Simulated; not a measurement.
ScF3: equation of state with r2SCAN

The system is ScF3.

```
CELL_PARAMETERS angstrom
4.01245 0.00000 0.00000
0.00000 4.01245 0.00000
0.00000 0.00000 4.01245
ATOMIC_POSITIONS crystal
Sc 0.00000 0.00000 0.00000
F 0.00000 0.00000 0.50000
F 0.00000 0.50000 0.00000
F 0.50000 0.00000 0.00000
```

```yaml
Program: an electronic-structure code
Task: equation of state
Functional: r2SCAN
Potentials_or_basis: all-electron LAPW, scalar-relativistic
Basis_error_allowed: 0.002 eV/atom
k_mesh: 7 × 7 × 7
Occupations: fermi-dirac, width 0.05 eV
Spin: no spin polarisation
```

```yaml
Equilibrium_volume: 16.35 Å³/atom
Bulk_modulus: 99 GPa
Pressure_derivative_of_the_bulk_modulus: 4.4
```

Energy against volume, from the lowest point:
| volume (Å³/atom) | energy (meV/atom) |
| --- | --- |
| 15.181 | 29.29 |
| 15.504 | 14.66 |
| 15.827 | 5.25 |
| 16.150 | 0.53 |
| 16.473 | 0.00 |
| 16.796 | 3.24 |
| 17.119 | 9.90 |

All runs of the series together: 110 s on 2 threads of Intel(R) Xeon(R) Processor @ 2.50GHz (Skylake/Cascade Lake) (shared host).

Zero-point motion and thermal expansion aren't in these numbers.
